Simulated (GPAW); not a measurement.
A run of GPAW 26.7.0 is set up as follows.

The input run.py:

```python
from ase.calculators.mixing import SumCalculator
from ase.filters import FrechetCellFilter
from ase.io import read, write
from ase.optimize import LBFGS
from dftd4.ase import DFTD4
from gpaw import GPAW, PW

atoms = read('Ti.xyz')

calc = GPAW(mode=PW(600),
            xc='PBE',
            kpts={'size': (11, 11, 11), 'gamma': True},
            occupations={'name': 'fermi-dirac', 'width': 0.05},
            nbands=14,
            convergence={'density': 1e-05, 'forces': 0.0001},
            maxiter=150,
            txt='gpaw.txt')
atoms.calc = SumCalculator([calc, DFTD4(method='pbe')])
opt = LBFGS(FrechetCellFilter(atoms), trajectory='relax.traj', logfile='-')
done = opt.run(fmax=0.02, steps=40)
calc.write('gs.gpw')
write('result.traj', atoms)
print('Converged:', done)
print('Cell:', atoms.cell.cellpar().round(4))
print('Volume:', round(atoms.get_volume(), 4))
print(atoms.get_scaled_positions().round(5))
```

The input Ti.xyz:

```xyz
1
Lattice="-1.6410000000 1.6410000000 1.6410000000 1.6410000000 -1.6410000000 1.6410000000 1.6410000000 1.6410000000 -1.6410000000" Properties=species:S:1:pos:R:3 pbc="T T T"
Ti     0.0000000000      0.0000000000      0.0000000000
```

Potentials or basis: GPAW PAW data sets (gpaw-data 1.2.1), pw.

Command:

```console
$ OMP_NUM_THREADS=1 python run.py
```

**Question.** Estimate the dispersion energy per atom.

**Answer.** -0.208 eV.

**Question.** Predict the relaxed volume.

**Answer.** 16.84 Å³/atom.

**Question.** What does it give for the relaxed cell?

**Answer.** a = 2.797 Å, b = 2.797 Å, c = 2.797 Å, α = 109.47°, β = 109.47°, γ = 109.47°.

**Question.** What does it give for the band gap on the k mesh?

**Answer.** None (metal or under the smearing width).

The path:
```
step  energy change (eV)  largest force (eV/Å)  pressure (GPa)  volume (Å³)
   1              0.0000                0.0000           -4.82        17.68
   2             -0.0072                0.0000           -2.60        17.28
   3             -0.0089                0.0000            0.10        16.84
```

Caveat: the real-space grid changes only in steps as the cell moves; pairwise dispersion overbinds metals, which lowers pressure and volume.

Run time: the PBE+D4 cell relaxation behind this took 27 s of wall time on one thread of Arm Neoverse V1. The host was shared with other jobs, which can slow a run.
